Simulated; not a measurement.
**AlP: a vibration from a frozen displacement**

Level of theory: DFT LDA, scalar-relativistic, plane waves, PAW. Settings: plane waves to 420 eV, k-mesh 9×9×4 (Γ-centred), Gaussian smearing 0.05 eV. No spin polarisation. Energies are free energies at this smearing, counted from the undisturbed cell; pressure is positive in compression.

Zero of the scan (as given, not relaxed at this level; it stands at -1.9 GPa; this wurtzite form isn't the usual structure):

```
CELL_PARAMETERS angstrom
3.86348 0.00000 0.00000
-1.93174 3.34587 0.00000
0.00000 0.00000 6.34144
ATOMIC_POSITIONS crystal
Al 0.33333 0.66667 0.00007
Al 0.66667 0.33333 0.50007
P 0.33333 0.66667 0.37493
P 0.66667 0.33333 0.87493
```

Every Al atom is moved by x along the Cartesian unit vector (0.000, 0.000, 1.000); the cell and all other atoms stay fixed. The cell's volume is 81.97 Å³; the moved atoms weigh 53.963 u together and the others 61.948 u.

| x (Å) | ΔE (meV/cell) | total force on the moved atoms along the move (eV/Å) | pressure (GPa) |
| --- | --- | --- | --- |
| -0.3000 | 568.78 | 2.9448 | 0.2054 |
| -0.2250 | 356.45 | 2.6718 | -0.5293 |
| -0.1500 | 175.28 | 2.1086 | -1.1742 |
| -0.0750 | 48.13 | 1.2266 | -1.6506 |
| 0.0000 | 0.00 | -0.0040 | -1.8659 |
| 0.0750 | 58.27 | -1.6174 | -1.7123 |
| 0.1500 | 253.33 | -3.6606 | -1.0638 |
| 0.2250 | 619.75 | -6.2006 | 0.2236 |
| 0.2625 | 879.64 | -7.6860 | 1.1574 |
| 0.3000 | 1198.25 | -9.3352 | 2.3139 |

Q: What frequency belongs to this motion?

A: The force constant is k = −dF/dx = 18.960 eV/Å², from the parabola through x = -0.0750, 0 and 0.0750. In every cell the moved atoms swing against the rest, so the mass is μ = m₁m₂/(m₁ + m₂) = 28.840 u, and ν̃ = 521.5 cm⁻¹ × √(|k|/μ) = 423 cm⁻¹, at this cell's pressure of -1.9 GPa. To first order in x, and within 1 %, the force on every atom lies along the move and, within each of the two groups, in proportion to the atom's mass, so this is itself a mode at the zone centre of this cell, taken without macroscopic field (the transverse frequency in a polar insulator).

Q: How far does the harmonic law reach?

A: At x = -0.300 Å, kx²/2 = 853.20 meV against the computed 568.78 meV (-33.3 %): the well softens in this direction at large amplitude.

Run times: 10 of the runs behind this (LDA single point; inputs of 4 atoms) needed 3 to 4.6 s of wall time each (median 3.5 s), on one thread (processor not recorded). The program was a development build.
